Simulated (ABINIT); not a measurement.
Wanted: the native input for an ABINIT 10.8.3 (patched build) run.

```yaml
Task: equation of state
Functional: PBE
Potentials_or_basis: PseudoDojo NC SR PBE v0.4.1 standard
Cutoff: 1170 eV
k_mesh: 6 × 6 × 6
Occupations: fermi-dirac, width 0.05 eV
Spin: no spin polarisation
```

Crystal: BiSe.

```
CELL_PARAMETERS angstrom
0.00000 2.99500 2.99500
2.99500 0.00000 2.99500
2.99500 2.99500 0.00000
ATOMIC_POSITIONS crystal
Bi 0.00000 0.00000 0.00000
Se 0.50000 0.50000 0.50000
```

Measurements of this composition are mostly on another form, of space group No. 164.

The input as run:

run.abi

```
# Datasets: one volume each
ndtset 7
getwfk -1
scalecart1 3*0.9795861087
scalecart2 3*0.9864848297
scalecart3 3*0.9932883884
scalecart4 3*1.0000000000
scalecart5 3*1.0066227096
scalecart6 3*1.0131594038
scalecart7 3*1.0196128224

# Pseudopotentials
pp_dirpath "./"
pseudos "Bi.upf, Se.upf"

# Structure
acell 4.2355696193 4.2355696193 4.2355696193 Angstrom
rprim
     0.0000000000     0.7071067812     0.7071067812
     0.7071067812     0.0000000000     0.7071067812
     0.7071067812     0.7071067812     0.0000000000
ntypat 2
znucl 83 34
natom 2
typat 1 2
xred
     0.0000000000     0.0000000000     0.0000000000
     0.5000000000     0.5000000000     0.5000000000

# Plane-wave basis
ecut 43.0

# k points
kptopt 1
ngkpt 6 6 6
nshiftk 1
shiftk 0.0 0.0 0.0

# Exchange and correlation
ixc 11

# Bands and occupations
nband 20
occopt 3
tsmear 0.00183747

# SCF cycle
nstep 100
tolvrs 1.0e-10

# Output
iomode 3
prtwf 1
prtden 0
prteig 0
prtebands 0
prtvol 2
```

Potentials or basis: PseudoDojo NC SR PBE v0.4.1 standard.

Command:

```bash
$ abinit run.abi > log 2>&1
```

It gave:

```json
{
  "Equilibrium volume": "29.31 Å³/atom (rough: see the caveat)",
  "Bulk modulus": "56 GPa (rough)"
}
```

Caveat: pressures at fixed basis lie under the slope of the energies; the minimum lies near or beyond the end of the volumes run.

It took 4.3 min on 1 thread of Arm Neoverse V2, with other jobs on the host, peak memory 0.15 GiB.
